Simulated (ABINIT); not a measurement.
The system is TiSeS.

```
CELL_PARAMETERS angstrom
3.48827 0.00000 0.00000
-1.74413 3.02093 0.00000
0.00000 0.00000 6.18189
ATOMIC_POSITIONS crystal
Se 0.66667 0.33333 0.24321
Ti 0.33333 0.66667 0.98598
S 0.00000 0.00000 0.77081
```

The cell comes from a database or a generator and needn't be the stable form of this composition.

| Item | Value |
| --- | --- |
| Program | ABINIT 10.8.3 (patched build) |
| Task | relaxation of cell and atoms |
| Functional | LDA |
| Potentials or basis | PseudoDojo NC SR LDA v0.4.1 standard |
| Cutoff | 1170 eV |
| k mesh | 7 × 7 × 4 |
| Occupations | fermi-dirac, width 0.05 eV |
| Spin | no spin polarisation |

At the start: pressure -5.2 GPa; volume 21.71 Å³/atom.

**Question.** How do energy, volume and symmetry change on relaxing?

**Answer.** Over 13 steps the energy falls by 42.8 meV/atom and the volume is 18.64 Å³/atom (-14.1 %); space group P3m1 (No. 156, to 0.05 Å).

Step by step:
```
step  energy change (eV)  largest force (eV/Å)  pressure (GPa)  volume (Å³)
   1              0.0000                0.3000           -5.20        65.14
   2             -0.0320                0.1391           -3.85        64.11
   3             -0.0701                0.4435            0.24        61.30
   4             -0.0741                0.4000            0.10        61.23
   5             -0.0899                0.1205           -0.31        60.16
   6             -0.0910                0.1061           -0.34        60.11
   7             -0.1108                0.4569           -0.01        57.68
   8             -0.1153                0.4815            0.03        56.99
   9             -0.1228                0.3583            0.20        55.31
  10             -0.1266                0.2151           -0.15        55.91
  11             -0.1283                0.0186           -0.11        56.00
  12             -0.1283                0.0011           -0.02        55.96
  13             -0.1283                0.0004            0.00        55.93
```

Final structure:
```
CELL_PARAMETERS angstrom
3.37220 0.00000 0.00000
-1.68610 2.92041 0.00000
0.00000 0.00000 5.67954
ATOMIC_POSITIONS crystal
Se 0.66667 0.33333 0.26813
Ti 0.33333 0.66667 0.98519
S 0.00000 0.00000 0.74668
```

The LDA cell relaxation behind this (3 atoms in its input) needed 14 min of wall time on 4 MPI ranks of Arm Neoverse V2. Launch command: `mpirun --bind-to none -np 4 abinit run.abi > log 2>&1`. The host was shared with other jobs, which can slow a run.
